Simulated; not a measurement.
MgSi: the effect of target pressure

The system is MgSi.

```
Si Mg
1.0
     1.50251   -5.42602    0.00000
     1.50251    5.42602    0.00000
     0.00000    0.00000    4.34018
Si Mg
2 2
Direct
  0.57064 0.42936 0.75000
  0.42936 0.57064 0.25000
  0.16838 0.83162 0.25000
  0.83162 0.16838 0.75000
```

The cell comes from a database or a generator and needn't be the stable form of this composition.

Alike in all runs:

- Program: an electronic-structure code
- Task: relaxation of cell and atoms
- Functional: PBEsol
- Potentials or basis: built-in PAW
- Cutoff: 420 eV (not typed: the program's choice for these potentials)
- k mesh: 9 × 9 × 6
- Occupations: fermi-dirac, width 0.05 eV
- Spin: no spin polarisation

Each run relaxes the cell or the atoms first.

| target pressure | relaxed volume (Å³/atom) |
| --- | --- |
| 0 GPa | 17.34 |
| 2 GPa | 16.80 |
| 5 GPa | 16.15 |
| 10 GPa | ? |
| 20 GPa | 14.04 |
| 30 GPa | 13.18 |

Task: What does the run with target pressure 10 GPa give?

Result: Relaxed volume 15.28 Å³/atom.

Worked out: In Murnaghan's law V^(-B') rises as a straight line in P. The other rows fit best with B' = 3.9, V0 = 17.33 Å³/atom and B0 = 61 GPa, which gives 15.28 Å³/atom at 10 GPa, against the run's 15.28.

Caveats: the plane-wave basis is chosen anew once the cell has moved, so the energies of steps on either side of that aren't comparable; the PAW data sets come from PBE, with cores solved anew for the run's functional, which leaves a small shift of forces and pressure; the volume moved by over 15 % (some runs).

Time and hardware: 6 timed runs behind this (PBEsol cell relaxation; inputs of 4 atoms) needed 24 to 32 s of wall time each (median 26 s), on 2 threads of Intel Xeon Platinum 8259CL (Skylake/Cascade Lake). Launch command: `dft run input.yaml --threads 2 --pin off --max-ram 5632MiB --backend cpu --events-out ev --progress --plain --runs-dir out`. The hosts were shared, and the program was a development build.
